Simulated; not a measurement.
# TiNb (Cmmm): further runs

The runs below take TiNb through single point, equation of state, with PBE.

All numbers are computed with an electronic-structure code; they aren't measurements. Logs are shortened: lines on timing, memory, paths and dates and some standing lists are left out, and cuts for length are marked.

### Step 1. The structure

It takes space group Cmmm (No. 65, orthorhombic). Conventional cell: a = 3.282 Å, b = 4.636 Å, c = 4.646 Å, α = 90.00°, β = 90.00°, γ = 90.00°. Around Nb (site symmetry mmm) lie 4 Nb at 2.84 Å and 4 Ti at 2.84 Å. Around Ti (site symmetry mmm) lie 4 Ti at 2.84 Å and 4 Nb at 2.84 Å.

The cell comes from a database or a generator and needn't be the stable form of this composition.

### Step 2. Single point, PBE, 16.61 Å³/atom (volume scaled by 0.94)

Contents of input.yaml:

```yaml
crystal:
  lattice:
    - [1.607505144, -2.2707251222, 0.0]
    - [1.607505144, 2.2707251222, 0.0]
    - [0.0, 0.0, 4.5511041341]
  atoms:
    - { symbol: Nb, position: [0.0, 0.0, 0.0] }
    - { symbol: Ti, position: [0.5, 0.5, 0.5] }
hamiltonian:
  xc: pbe
  pseudopotentials: { kind: paw }
kpoints:
  mp_grid: { grid: [10, 10, 6] }
scf:
  occupations: { method: fermi_dirac, width: 0.05 }
output:
  forces: true
  stress: true
  eigenvalues: true
```

Potentials or basis: built-in PAW.

Command:

```sh
$ dft run input.yaml --threads 2 --pin off --max-ram 5632MiB --backend cpu --events-out ev --progress --plain --runs-dir out
```

Standard output:

```text
Warning: RAYON_NUM_THREADS=2 ignored (pool sized by the plan → 2); use --threads N
Engine: dft, x86_64-unknown-linux-gnu
Pseudopotentials: kind: paw
Pseudopotential: Nb, paw, valence charge 13, recommended cutoff 420 eV (normal), Nb.paw
Pseudopotential: Ti, paw, valence charge 12, recommended cutoff 420 eV (normal), Ti.paw
Functional definition: PBE
  parameter kappa = 0.804
  parameter beta = 0.06672455060314922
  exchange = pbe_x(kappa = kappa, mu = beta*pi^2/3)
  correlation = pbe_c(beta = beta)
Crystal: 2 atoms, lattice volume = 33.225 Å³
Basis set: ecut = 420 eV, 649 PW (Γ), exchange–correlation on 40×40×64 points (8 copies of the dense FFT grid, shifted against one another)
Bands: 17, of which v1, the nominal top of the filled ones, is band 13 counted from 1 (12 counted from 0)
Symmetry: 8 space group operations
Space group: Cmmm (ITA 65), of the structure as read, at distance tolerance 3.2e-5 Å
k-points: 124 of 600
Non-local potential: Nb, projectors of the file, l = 0: 3, l = 1: 2, l = 2: 2, l = 3: 1
Non-local potential: Ti, projectors of the file, l = 0: 3, l = 1: 2, l = 2: 3, l = 3: 1
PAW form: soft (Blöchl's): semilocal exchange-correlation on the pseudo side does not see the compensation charge
PAW one-centre angular grid: Nb, 590 points (default); XC on 64 Gauss nodes
PAW one-centre angular grid: Ti, 590 points (default); XC on 64 Gauss nodes
Initial density: superposition of atomic densities (neutral atoms: chi_scale 0, normalization atom), corrected by the library's trained network
Initial wavefunctions: pseudopotential atomic-orbital guess
Functional: x = pbe(κ = 0.804, μ = 0.2195149727645171), c = pbe(β = 0.06672455060314922)
SCF iter   1: F=—  HF=-7051.837692 eV  |F-HF|=—  |Δ(HF+E_count)|=         —  Δρ=5.08e-3  dr2=7.47e-3  ethr=1.77e-3  ⟨swp⟩=5.0  Hψ=8794  notcnv=0
preconditioner: auto → none  [metal: Δε(μ)=0.013 eV  Ē_g=3.862 eV  σ=0.050 eV  W_gap=0.07  n_scr=6 (ndim 8)  ℏωp=19.3 eV  f_vac=0.000  D(μ)=3.18/eV (n_scr^D=42)  sad-step TF]
SCF iter   2: F=—  HF=-7051.836967 eV  |F-HF|=—  |Δ(HF+E_count)|=   7.25e-4  Δρ=3.10e-3  dr2=3.67e-3  ethr=2.99e-5  ⟨swp⟩=1.8  Hψ=3301  notcnv=0
SCF iter   3: F=—  HF=-7051.836619 eV  |F-HF|=—  |Δ(HF+E_count)|=   3.48e-4  Δρ=5.35e-4  dr2=1.77e-4  ethr=1.47e-5  ⟨swp⟩=1.5  Hψ=2187  notcnv=0
SCF iter   4: F=—  HF=-7051.836591 eV  |F-HF|=—  |Δ(HF+E_count)|=   2.76e-5  Δρ=1.96e-4  dr2=3.74e-5  ethr=7.06e-7  ⟨swp⟩=2.4  Hψ=3131  notcnv=0
SCF iter   5: F=—  HF=-7051.836577 eV  |F-HF|=—  |Δ(HF+E_count)|=   1.45e-5  Δρ=5.96e-5  dr2=1.78e-6  ethr=1.50e-7  ⟨swp⟩=1.0  Hψ=2106  notcnv=0
SCF iter   6: F=—  HF=-7051.836577 eV  |F-HF|=—  |Δ(HF+E_count)|=   1.56e-7  Δρ=1.56e-5  dr2=1.78e-7  ethr=7.13e-9  ⟨swp⟩=1.7  Hψ=2417  notcnv=0
SCF iter   7: F=-7051.836577 eV  HF=-7051.836577 eV  |F-HF|=3.04e-9  |Δ(HF+E_count)|=   1.30e-8  Δρ=2.62e-6  dr2=3.66e-9  ethr=4.00e-10  ⟨swp⟩=3.1  Hψ=5774  notcnv=0
SCF 1 converged in 7 iterations: F = -7051.836577 eV  dr2 = 3.66e-9
SCF converged after 7 iterations
Free energy (F): -7051.836577 eV
Harris-Foulkes:  -7051.836577 eV  (|F-HF|=3.04e-9)
Internal energy: -7051.809888 eV  (E = F + TS)
E sigma→0 (E₀):  -7051.823232 eV
Entropy (-TS):   -0.026689 eV (-13.344 meV/atom)
Fermi energy:    16.681837 eV
--- Per-component energies (eV) ---
  E_band       = -195.043893
  E_kinetic    = 671.977188
  E_local      = -1436.360134  (includes V_loc(G=0)·N_el)
  E_nonlocal   = 128.933654
  E_hartree    = 528.491331
  E_xc         = -274.538001
  E_vxc        = -336.976454  (∫ρ·V_xc dr)
  E_paw        = -4121.672358  (= ΣΔE_a)
  E_vpaw       = -279.600242  (= ΣTr[D̂ρ^β])
  E_aug_tail   = 0.000130  (compensation charges beyond the density's cutoff)
  E_ewald      = -2548.641698
  E_smearing   = -0.026689  (= −TS)
  E_closure    = 0.000000  (closes the sum)
  Σ components = -7051.836577   (vs F -7051.836577, Δ=0.00e0)
--- Forces (eV/Å), atoms counted from 1 ---
  atom   1  Nb     0.00000000    -0.00000000     0.00000000
  atom   2  Ti    -0.00000000     0.00000000     0.00000000
  max |Σ_I F_I| component: 1.22e-29 eV/Å
--- Stress (GPa, compression-positive) ---
        7.909479       0.000000      -0.000000
        0.000000       9.037454       0.000000
       -0.000000       0.000000       8.938732
  P = ⅓ Tr σ = 8.6286 GPa (86.286 kbar)
--- Band table (eV; the first three rows and the last of 124) ---
  k-point 0: bands = ["-39.6503", "-37.4368", "-16.0439", "-15.6808", "-15.5664", "-13.4466", "-12.9713", "-12.7303", "10.6345", "13.2919", "15.3478", "17.4228", "17.4309", "17.4487", "18.6176", "19.5663", "19.6329"]
  k-point 1: bands = ["-39.6490", "-37.4387", "-16.0147", "-15.6785", "-15.5664", "-13.4856", "-12.9751", "-12.7302", "10.9103", "13.3310", "15.4311", "17.3178", "17.3615", "17.6649", "18.0169", "19.4745", "19.6235"]
  k-point 2: bands = ["-39.6466", "-37.4424", "-15.9535", "-15.6738", "-15.5663", "-13.5662", "-12.9827", "-12.7301", "11.6571", "13.2673", "15.6398", "16.8233", "17.0165", "17.3566", "18.3354", "19.2597", "19.6064"]
  k-point 123: bands = ["-39.5085", "-37.1550", "-16.2272", "-15.9417", "-15.7957", "-14.1821", "-13.5785", "-13.3165", "13.5201", "14.4507", "15.0550", "15.8216", "17.5350", "17.9252", "18.4900", "18.7700", "20.9913"]
```

Wall time 1.9 s (2 threads of Intel Xeon Platinum 8259CL at 2.50GHz (Skylake/Cascade Lake), shared host); peak memory 0.43 GiB.

What came out:

```yaml
Free_energy: -7051.8366 eV
Pressure: 8.6 GPa
Band_gap_on_the_k_mesh: none (metal or under the smearing width)
```

### Step 3. Single point, PBE, 16.97 Å³/atom (volume scaled by 0.96)

input.yaml, as its differences from that of step 2:

```diff
@@ -2,5 +2,5 @@
   lattice:
-    - [1.607505144, -2.2707251222, 0.0]
-    - [1.607505144, 2.2707251222, 0.0]
-    - [0.0, 0.0, 4.5511041341]
+    - [1.6188259757, -2.2867166711, 0.0]
+    - [1.6188259757, 2.2867166711, 0.0]
+    - [0.0, 0.0, 4.5831552192]
   atoms:
```

Potentials or basis: built-in PAW.

Command:

```sh
$ dft run input.yaml --threads 2 --pin off --max-ram 5632MiB --backend cpu --events-out ev --progress --plain --runs-dir out
```

Run time: 5.7 s. Hardware: 2 threads of Intel Xeon Platinum 8259CL at 2.50GHz (Skylake/Cascade Lake), shared host; peak memory 0.42 GiB.

It converged, with:

```
Free energy            : -7051.8671 eV
Pressure               : 5.3 GPa
Band gap on the k mesh : none (metal or under the smearing width)
```

### Step 4. Single point, PBE, 17.32 Å³/atom (volume scaled by 0.98)

input.yaml, as its differences from that of step 3:

```diff
@@ -2,5 +2,5 @@
   lattice:
-    - [1.6188259757, -2.2867166711, 0.0]
-    - [1.6188259757, 2.2867166711, 0.0]
-    - [0.0, 0.0, 4.5831552192]
+    - [1.6299906456, -2.3024876292, 0.0]
+    - [1.6299906456, 2.3024876292, 0.0]
+    - [0.0, 0.0, 4.614764185]
   atoms:
@@ -19 +19,5 @@
   eigenvalues: true
+  write_density: true
+  write_potential: true
+  elf: true
+  volumetric_format: npy
```

Command:

```sh
$ dft run input.yaml --threads 2 --pin off --max-ram 5632MiB --backend cpu --events-out ev --progress --plain --runs-dir out
```

Run time: 7.7 s. Hardware: 2 threads of Intel Xeon Platinum 8259CL at 2.50GHz (Skylake/Cascade Lake), shared host; peak memory 0.43 GiB.

Results (log left out):

```
Free energy            : -7051.8835 eV
Pressure               : 2.2 GPa
Band gap on the k mesh : none (metal or under the smearing width)
```

### Step 5. Single point, PBE, 17.67 Å³/atom

input.yaml, as its differences from that of step 4:

```diff
@@ -2,5 +2,5 @@
   lattice:
-    - [1.6299906456, -2.3024876292, 0.0]
-    - [1.6299906456, 2.3024876292, 0.0]
-    - [0.0, 0.0, 4.614764185]
+    - [1.64100443, -2.31804545, 0.0]
+    - [1.64100443, 2.31804545, 0.0]
+    - [0.0, 0.0, 4.64594597]
   atoms:
```

Command:

```sh
$ dft run input.yaml --threads 2 --pin off --max-ram 5632MiB --backend cpu --events-out ev --progress --plain --runs-dir out
```

It took 11 s on 2 threads of Intel Xeon Platinum 8259CL at 2.50GHz (Skylake/Cascade Lake), shared host; peak memory 0.42 GiB.

It converged, with:

| Property | Result |
| --- | --- |
| Free energy | -7051.8869 eV |
| Pressure | -0.6 GPa |
| Band gap on the k mesh | none (metal or under the smearing width) |

### Step 6. Single point, PBE, 18.03 Å³/atom (volume scaled by 1.02)

Contents of input.yaml:

```yaml
crystal:
  lattice:
    - [1.6518723257, -2.3333971918, 0.0]
    - [1.6518723257, 2.3333971918, 0.0]
    - [0.0, 0.0, 4.6767147208]
  atoms:
    - { symbol: Nb, position: [0.0, 0.0, 0.0] }
    - { symbol: Ti, position: [0.5, 0.5, 0.5] }
hamiltonian:
  xc: pbe
  pseudopotentials: { kind: paw }
kpoints:
  mp_grid: { grid: [10, 10, 6] }
scf:
  occupations: { method: fermi_dirac, width: 0.05 }
output:
  forces: true
  stress: true
  eigenvalues: true
```

Potentials or basis: built-in PAW.

Command:

```sh
$ dft run input.yaml --threads 2 --pin off --max-ram 5632MiB --backend cpu --events-out ev --progress --plain --runs-dir out
```

It took 2.2 s on 2 threads of Intel Xeon Platinum 8259CL at 2.50GHz (Skylake/Cascade Lake), shared host; peak memory 0.43 GiB.

Results (log left out):

* Free energy: -7051.8784 eV
* Pressure: -3.2 GPa
* Band gap on the k mesh: none (metal or under the smearing width)

### Step 7. Single point, PBE, 18.38 Å³/atom (volume scaled by 1.04)

input.yaml, as its differences from that of step 6:

```diff
@@ -2,5 +2,5 @@
   lattice:
-    - [1.6518723257, -2.3333971918, 0.0]
-    - [1.6518723257, 2.3333971918, 0.0]
-    - [0.0, 0.0, 4.6767147208]
+    - [1.66259907, -2.3485495462, 0.0]
+    - [1.66259907, 2.3485495462, 0.0]
+    - [0.0, 0.0, 4.7070838491]
   atoms:
```

Command:

```sh
$ dft run input.yaml --threads 2 --pin off --max-ram 5632MiB --backend cpu --events-out ev --progress --plain --runs-dir out
```

Run time: 2 s. Hardware: 2 threads of Intel Xeon Platinum 8259CL at 2.50GHz (Skylake/Cascade Lake), shared host; peak memory 0.43 GiB.

It converged, with:

```
Free energy            : -7051.8592 eV
Pressure               : -5.5 GPa
Band gap on the k mesh : none (metal or under the smearing width)
```

### Step 8. Single point, PBE, 18.73 Å³/atom (volume scaled by 1.06)

input.yaml, as its differences from that of step 7:

```diff
@@ -2,5 +2,5 @@
   lattice:
-    - [1.66259907, -2.3485495462, 0.0]
-    - [1.66259907, 2.3485495462, 0.0]
-    - [0.0, 0.0, 4.7070838491]
+    - [1.6731891585, -2.3635088638, 0.0]
+    - [1.6731891585, 2.3635088638, 0.0]
+    - [0.0, 0.0, 4.7370660833]
   atoms:
@@ -19 +19,5 @@
   eigenvalues: true
+  write_density: true
+  write_potential: true
+  elf: true
+  volumetric_format: npy
```

Command:

```sh
$ dft run input.yaml --threads 2 --pin off --max-ram 5632MiB --backend cpu --events-out ev --progress --plain --runs-dir out
```

Wall time 2.7 s (2 threads of Intel Xeon Platinum 8259CL at 2.50GHz (Skylake/Cascade Lake), shared host); peak memory 0.44 GiB.

It converged, with:

```
Free energy            : -7051.8300 eV
Pressure               : -7.7 GPa
Band gap on the k mesh : none (metal or under the smearing width)
```

### Step 9. Equation of state, PBE

Potentials or basis: built-in PAW.

This step only gathers the single runs of the series.

What came out:

* Equilibrium volume: 17.59 Å³/atom
* Bulk modulus at fixed shape and positions: 136 GPa
* Pressure derivative of the bulk modulus: 3.5

Energy against volume, from the lowest point:
| volume (Å³/atom) | energy (meV/atom) |
| --- | --- |
| 16.612 | 25.16 |
| 16.966 | 9.89 |
| 17.319 | 1.70 |
| 17.673 | 0.00 |
| 18.026 | 4.23 |
| 18.380 | 13.87 |
| 18.733 | 28.45 |

Caveat: the cell was scaled at fixed shape and fractional positions, which overstates the stiffness of a crystal with free parameters, most of all of layers and chains.
